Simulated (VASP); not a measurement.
# CdH2O2 (P-3m1) in VASP: single point with PBE+D3(BJ)

Aim: the single point of CdH2O2 with PBE+D3(BJ).

All numbers are computed with VASP 6.6.1; they aren't measurements. Logs are shortened: lines on timing, memory, paths and dates and some standing lists are left out, and cuts for length are marked.

## Step 1: The crystal as given

The structure is trigonal, space group P-3m1 (No. 164). Conventional cell: a = 3.516 Å, b = 3.516 Å, c = 4.643 Å, α = 90.00°, β = 90.00°, γ = 120.00°. Cd (site symmetry -3m) has 6 O at 2.32 Å as nearest neighbours. H (site symmetry 3m) has 1 O at 0.97 Å as nearest neighbours. Around O (site symmetry 3m) lie 1 H at 0.97 Å.

The cell comes from a database or a generator and needn't be the stable form of this composition.

## Step 2: Single point, PBE+D3(BJ)

Input file INCAR:

```
SYSTEM = CdH2O2
ALGO = Normal
EDIFF = 1E-7
ENCUT = 520
GGA = PE
ISIF = 2
ISMEAR = 0
IVDW = 12
LASPH = .TRUE.
LCHARG = .FALSE.
LREAL = .FALSE.
LWAVE = .FALSE.
NBANDS = 21
NELM = 100
PREC = Accurate
SIGMA = 0.05
```

Input file KPOINTS:

```
k-points
0
G
  9 9 6
  0 0 0
```

Input file POSCAR:

```
CdH2O2
1.0
    3.5155259648      0.0000000000      0.0000000000
   -1.7577629824      3.0445347931      0.0000000000
    0.0000000000      0.0000000000      4.6429792900
Cd H O
1 2 2
Direct
    0.0000000000      0.0000000000      0.0000000000
    0.6666666667      0.3333333333      0.5509607200
    0.3333333333      0.6666666667      0.4490392800
    0.6666666667      0.3333333333      0.7593720000
    0.3333333333      0.6666666667      0.2406280000
```

Potentials or basis: VASP PAW PBE potentials, release 64 (Cd, H, O).

Launch:

```sh
$ cat potpaw_PBE.64/Cd/POTCAR potpaw_PBE.64/H/POTCAR potpaw_PBE.64/O/POTCAR > POTCAR
$ mpirun -np 1 vasp_std > vasp.out
```

OUTCAR:

```text
SYSTEM = CdH2O2
   EDIFF = 1E-7
   ENCUT = 520
   GGA = PE
   ISIF = 2
   ISMEAR = 0
   IVDW = 12
   LASPH = .TRUE.
   LREAL = .FALSE.
   NELM = 100
   PREC = Accurate
 IVDW          = 12

 ion  position               nearest neighbor table
   1  0.000  0.000  0.000-   4 2.32   5 2.32   5 2.32   4 2.32   4 2.32   5 2.32
   2  0.667  0.333  0.551-   4 0.97
   3  0.333  0.667  0.449-   5 0.97
   4  0.667  0.333  0.759-   2 0.97   1 2.32   1 2.32   1 2.32
   5  0.333  0.667  0.241-   3 0.97   1 2.32   1 2.32   1 2.32

  LATTYP: Found a hexagonal cell.
 ALAT       =     3.5155259648
 C/A-ratio  =     1.3207068690

  Lattice vectors:

 A1 = (   3.5155259648,   0.0000000000,   0.0000000000)
 A2 = (  -1.7577629824,   3.0445347931,   0.0000000000)
 A3 = (   0.0000000000,   0.0000000000,   4.6429792900)

Analysis of symmetry for initial positions (statically):
=====================================================================
 Subroutine PRICEL returns:
 Original cell was already a primitive cell.

 Routine SETGRP: Setting up the symmetry group for a
 hexagonal supercell.

 Subroutine GETGRP returns: Found 12 space group operations
 (whereof 12 operations were pure point group operations)
 out of a pool of 24 trial point group operations.

The static configuration has the point symmetry D_3d.

Analysis of symmetry for dynamics (positions and initial velocities):
=====================================================================
 Subroutine PRICEL returns:
 Original cell was already a primitive cell.

 Routine SETGRP: Setting up the symmetry group for a
 hexagonal supercell.

 Subroutine GETGRP returns: Found 12 space group operations
 (whereof 12 operations were pure point group operations)
 out of a pool of 24 trial point group operations.

The dynamic configuration has the point symmetry D_3d.

 Subroutine INISYM returns: Found 12 space group operations
 (whereof 12 operations are pure point group operations),
 and found     1 'primitive' translations

----------------------------------------------------------------------------------------

                                     Primitive cell
[... 94 lines left out ...]
   LASPH  =      T    aspherical Exc in radial PAW
   ENCUT  =  520.0 eV  38.22 Ry    6.18 a.u.   6.54  6.54  8.63*2*pi/ulx,y,z
   NELM   =    100;   NELMIN=  2; NELMDL= -5     # of ELM steps
   EDIFF  = 0.1E-06   stopping-criterion for ELM
   LREAL  =      F    real-space projection
   EDIFFG = 0.1E-05   stopping-criterion for IOM
   NSW    =      0    number of steps for IOM
   IBRION =     -1    ionic relax: 0-MD 1-quasi-New 2-CG
   NFREE  =      0    steps in history (QN), initial steepest desc. (CG)
   ISIF   =      2    stress and relaxation
   ISYM   =      2    0-nonsym 1-usesym 2-fastsym
   POTIM  = 0.5000    time-step for ionic-motion
   TEBEG  =    0.0;   TEEND  =   0.0 temperature during run
   PSTRESS=    0.0 pullay stress
   NELECT =      26.0000    total number of electrons
   NUPDOWN=      -1.0000    fix difference up-down
   EMIN   =  10.00;   EMAX   =-10.00  energy-range for DOS
   EFERMI =   0.00;   METHOD = LEGACY
   ISMEAR =     0;   SIGMA  =   0.05  broadening in eV -4-tet -1-fermi 0-gaus
   EFERMI_NEDOS =   21; number of points for ismear=-14 and -15
   IALGO  =     38    algorithm
   IMIX   =      4    mixing-type and parameters
     AMIX     =   0.40;   BMIX     =  1.00
     AMIX_MAG =   1.60;   BMIX_MAG =  1.00
  volume/ion in A,a.u.               =       9.94        67.07
  Fermi-wavevector in a.u.,A,eV,Ry     =   1.319157  2.492846 23.676535  1.740176
  Thomas-Fermi vector in A             =   2.449076
   LORBIT       =      0    0 simple, 1 ext, 2 COOP (PROOUT), +10 PAW based schemes
   GGA     = PE    functional components
   LHFCALC =     F    Hartree Fock is set to
   AEXX    =    0.0000 exact exchange contribution
   IVDW    =    12    specifies the selected vdW correction
   LEPSILON=     F    determine dielectric tensor
   LRPA    =     F    only Hartree local field effects (RPA)
 non-spin polarized calculation
 Gauss-broadening in eV      SIGMA  =   0.05
  energy-cutoff  :      520.00
  volume of cell :       49.69
 maximum number of plane-waves:      1385
 NGX is ok and might be reduce to    28
   NGX = 13   NGY = 13   NGZ = 17

 number of electron      25.9999986 magnetization

 Free energy of the ion-electron system (eV)
  ---------------------------------------------------
  ext. energy  EPLUGINS =         0.00000000
  ---------------------------------------------------
  free energy    TOTEN  =       -22.55863434 eV

  energy without entropy =      -22.55863434  energy(sigma->0) =      -22.55863434

 E-fermi :   0.3153     XC(G=0):  -9.9396

 val. band max:       -0.0110302968   @ k =   0.4444   0.0000   0.0000
 cond. band min:       1.7429526439   @ k =   0.0000   0.0000   0.0000
 fundamental gap:      1.7539829407
 Fermi energy:         0.3152729485

 k-point     1 :       0.0000    0.0000    0.0000
  band No.  band energies     occupation
      1     -18.5740      2.00000
      2     -17.5724      2.00000
      3      -7.6083      2.00000
      4      -6.4052      2.00000
      5      -6.4052      2.00000
      6      -5.6814      2.00000
[... 565 lines left out ...]
     20      14.1728      0.00000
     21      15.5534      0.00000

 [... further k-points ...]

------------------------ aborting loop because EDIFF is reached ----------------------------------------

 Edisp (eV)   -0.65360

 E8    (eV) :    -0.2213

  FORCE on cell =-STRESS in cart. coord.  units (eV):
  Direction    XX          YY          ZZ          XY          YZ          ZX
  --------------------------------------------------------------------------------------
  -------------------------------------------------------------------------------------
  Total       0.57964     0.57964     0.79404     0.00000     0.00000     0.00000
  in kB      18.68777    18.68777    25.60037     0.00000     0.00000     0.00000
  external pressure =       20.99 kB  Pullay stress =        0.00 kB

 VOLUME and BASIS-vectors are now :
 -----------------------------------------------------------------------------
  energy-cutoff  :      520.00
  volume of cell :       49.69
      direct lattice vectors                 reciprocal lattice vectors
     3.515525965  0.000000000  0.000000000     0.284452457  0.164228703  0.000000000
    -1.757762982  3.044534793  0.000000000     0.000000000  0.328457406  0.000000000
     0.000000000  0.000000000  4.642979290     0.000000000  0.000000000  0.215378949

 POSITION                                       TOTAL-FORCE (eV/Angst)
 -----------------------------------------------------------------------------------
      0.00000      0.00000      0.00000         0.000000      0.000000      0.000000
      1.75776      1.01484      2.55810         0.000000      0.000000     -0.372149
     -0.00000      2.02969      2.08488         0.000000     -0.000000      0.372149
      1.75776      1.01484      3.52575        -0.000000      0.000000      0.275780
     -0.00000      2.02969      1.11723         0.000000     -0.000000     -0.275780
 -----------------------------------------------------------------------------------
    total drift:                                0.000000     -0.000000      0.000000

  FREE ENERGIE OF THE ION-ELECTRON SYSTEM (eV)
  ---------------------------------------------------
  free  energy   TOTEN  =       -23.2122324994 eV

  energy  without entropy=      -23.2122324994  energy(sigma->0) =      -23.21223250
```

Run time: 74 s. Hardware: 1 thread of Intel Xeon Platinum 8488C (Sapphire Rapids), shared host; peak memory 0.22 GiB.

What came out:

| Quantity | Value |
| --- | --- |
| Free energy | -23.2122 eV |
| Pressure | 2.1 GPa |
| Largest force | 0.372 eV/Å |
| Band gap on the k mesh | 1.75 eV, indirect (least direct gap 2.09 eV) |
| Dispersion energy per atom | -0.131 eV |

Forces on the atoms (eV/Å):
```
Cd   0.000  0.000  0.000
H    0.000  0.000 -0.372
H    0.000  0.000  0.372
O    0.000  0.000  0.276
O    0.000  0.000 -0.276
```

Caveat: an odd mesh through Γ misses points on the zone boundary, where band edges often lie.
